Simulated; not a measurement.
Space group Fd-3m:1 (No. 227). a = 9.042 Å, b = 9.042 Å, c = 9.042 Å, α = 90.00°, β = 90.00°, γ = 90.00°
| atom | site | symmetry | x | y | z |
| --- | --- | --- | --- | --- | --- |
| Hf | 16c | .-3m | 0.8750 | 0.8750 | 0.1250 |
| Hf | 8b | -43m | 0.2500 | 0.7500 | 0.2500 |
| N | 32e | .3m | 0.1327 | 0.1327 | 0.3673 |

Equation of state of this Hf3N4 structure (not necessarily the ground state), with shape and atoms relaxed at each volume where symmetry leaves them free. All numbers below come from DFT r2SCAN, scalar-relativistic, plane waves, PAW.

Cutoff 500 eV; k points 6×6×6 on the computed 14-atom cell (Γ-centred); Gaussian smearing, width 0.02 eV; no spin polarisation.

| V (Å³/atom) | E − E(largest V) (meV/atom) | P (GPa) | gap on mesh (eV) |
| --- | --- | --- | --- |
| 11.618 | 87.27 | 37.79 | 0.99 |
| 12.014 | 8.66 | 26.11 | 1.08 |
| 12.410 | -43.16 | 16.07 | 1.16 |
| 12.806 | -71.93 | 7.43 | 1.23 |
| 13.202 | -80.87 | -0.01 | 1.29 |
| 13.598 | -72.73 | -6.42 | 1.34 |
| 13.994 | -49.88 | -11.94 | 1.38 |
| 14.523 | 0.00 | -18.12 | 1.42 |

Fit a third-order Birch–Murnaghan equation to E(V).

V0 = 13.20 Å³/atom, B0 = 230 GPa, B0' = 4.0.

Spin-orbit coupling is left out, which matters for the bands of heavy elements.

The gaps are read on the mesh, which can miss the band edges, so they can be too wide.

Cost: 8 runs of about 13 core-minutes in all, on Oxide Virtual Turin-like Processor (Zen 5) (shared hosts).